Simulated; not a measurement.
**HfS2: the effect of functional**

Crystal: HfS2.

```
CELL_PARAMETERS angstrom
3.59047 0.00000 0.00000
-1.79524 3.10944 0.00000
0.00000 0.00000 5.97372
ATOMIC_POSITIONS crystal
Hf 0.00000 0.00000 0.00000
S 0.33333 0.66667 0.23605
S 0.66667 0.33333 0.76395
```

The cell is a database's computed one.

The cell isn't the ideal one: volume scaled by 0.96.

Alike in all runs:

* Program: an electronic-structure code
* Task: single point
* Potentials or basis: all-electron LAPW, scalar-relativistic
* Basis error allowed: 0.002 eV/atom
* k mesh: 8 × 8 × 5
* Occupations: fermi-dirac, width 0.05 eV
* Spin: no spin polarisation

| functional | cutoff | gap on the mesh (eV) | pressure (GPa) | largest force (eV/Å) |
| --- | --- | --- | --- | --- |
| LDA | 242 eV (chosen from the basis error) | ? | ? | ? |
| PBEsol | 242 eV (chosen from the basis error) | 1.06 | 2.6 | 0.51 |
| r2SCAN | 241 eV (chosen from the basis error) | 1.47 | 5.2 | 0.62 |

What does the run with functional LDA give?

gap on the mesh 1.00 eV; pressure 0.0 GPa; largest force 0.30 eV/Å.

Caveats: spin-orbit coupling is left out, which moves the levels of the heavy elements; an odd mesh through Γ misses points on the zone boundary, where band edges often lie; this functional lacks dispersion, which binds the layers, so the pressure and a relaxed spacing across them are unreliable (some runs).

Runs at the PBE level aren't shown here.

Wall time of the runs with 3 atoms in the input: LDA single point, 3.6 s; PBEsol single point, 3.9 s; r2SCAN single point, 4.9 s. They ran on 2 threads of AMD EPYC 9R45 (Zen 5). Launch command: `dft run input.yaml --threads 2 --pin off --max-ram 6144MiB --backend cpu --events-out ev --progress --plain --runs-dir out`. Each time covers all that its run computed. The hosts were shared, and the program was a development build.
